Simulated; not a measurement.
## Mechanical response of ZrN (Fm-3m)

```
CELL_PARAMETERS angstrom
0.00000 2.29326 2.29326
2.29326 0.00000 2.29326
2.29326 2.29326 0.00000
ATOMIC_POSITIONS crystal
Zr 0.50000 0.50000 0.50000
N 0.00000 0.00000 0.00000
```

Unless marked otherwise, the numbers come from r²SCAN, all-electron LAPW, scalar-relativistic. k mesh 16×16×16, Fermi-Dirac smearing of 0.100 eV, basis error target 1 meV/atom. The cell was relaxed by PAW under this functional.

The cell is cubic and carries a residual pressure of -0.03 GPa at this level. Each strain component that symmetry leaves independent is applied at ±0.003 and ±0.006, the ions relax wherever a strain frees them, and the stress (tension positive, GPa) is read. Shears are engineering strains, γ = 2ε.

```csv
strain,size,σxx,σyy,σzz,σyz,σxz,σxy
xx,-0.006,-3.4117,-0.6729,-0.6729,0.0000,0.0000,0.0000
xx,-0.003,-1.6603,-0.3176,-0.3176,0.0000,0.0000,0.0000
xx,+0.003,1.6666,0.3761,0.3761,0.0000,0.0000,0.0000
xx,+0.006,3.2450,0.7149,0.7149,0.0000,0.0000,0.0000
yz,-0.006,0.0343,0.0277,0.0277,-0.7804,0.0000,0.0000
yz,-0.003,0.0326,0.0309,0.0309,-0.3902,0.0000,0.0000
yz,+0.003,0.0326,0.0309,0.0309,0.3902,0.0000,0.0000
yz,+0.006,0.0343,0.0277,0.0277,0.7804,0.0000,0.0000
```

The slope is [8(σ(+δ) − σ(−δ)) − (σ(+2δ) − σ(−2δ))]/(12δ), and the program imposes the crystal's symmetry on the matrix.

What are the independent elastic constants?

C11 = 554.4, C12 = 115.6, C44 = 130.1 GPa.

Do they meet the Born conditions?

C11 − C12 = 438.8, C11 + 2C12 = 785.6 and C44 = 130.1 GPa must all be positive, so the crystal is elastically stable; that says nothing yet of its phonons.

What moduli does a random aggregate of grains have?

B = (C11 + 2C12)/3 = 261.9 GPa. G_V = (C11 − C12 + 3C44)/5 = 165.8 and G_R = 5(C11 − C12)C44/(4C44 + 3(C11 − C12)) = 155.4, so G_H = 160.6 GPa. Then E = 9BG/(3B + G) = 400.0 GPa, ν = (3B − 2G)/(6B + 2G) = 0.245 and B/G = 1.63, on the brittle side of Pugh's 1.75 (a rule of thumb).

With the density of 7.244 g/cm³, how fast does sound travel, and what Debye temperature follows?

```tsv
direction	slow (m/s)	middle (m/s)	fast (m/s)
[100]	4237	4237	8748
[110]	4237	5503	8012
[111]	5116	5116	7751
```

The mean of v⁻³ over directions and branches gives v_m = 5191 m/s and θ_D = (ħ/k_B) v_m (6π²n)^(1/3) = 674 K, n being atoms per volume. Young's modulus spans 335 to 515 GPa over directions, and the universal anisotropy index is 0.34.

How far do the constants move if PAW replaces LAPW in the same cell?

```tsv
constant	LAPW (GPa)	PAW (GPa)	difference
C11	554.4	554.8	0.4
C12	115.6	115.8	0.2
C44	130.1	129.8	-0.3
```

What happens at 20 GPa (cell relaxed there)?

The volume falls to 0.9359 of its value, and C11 = 743.2, C12 = 144.2, C44 = 136.8 GPa (slopes of the stress), in this structure whether or not another phase takes over.

Known limits: responses of metals move with mesh and smearing; the frozen-core PAW files of the compared runs were fitted under PBE, their cores solved anew for this functional.

Run times: 3 timed runs behind this (r2SCAN elastic-constant; inputs of 2 atoms) took 2.2 to 9.1 min of wall time each, on one thread of Arm Neoverse V2. Launch command: `dft run input.yaml --threads 1 --pin off --max-ram 2560MiB --backend cpu --events-out ev --progress --plain --runs-dir out`. The hosts were shared, so the times are rough. The program was a development build.
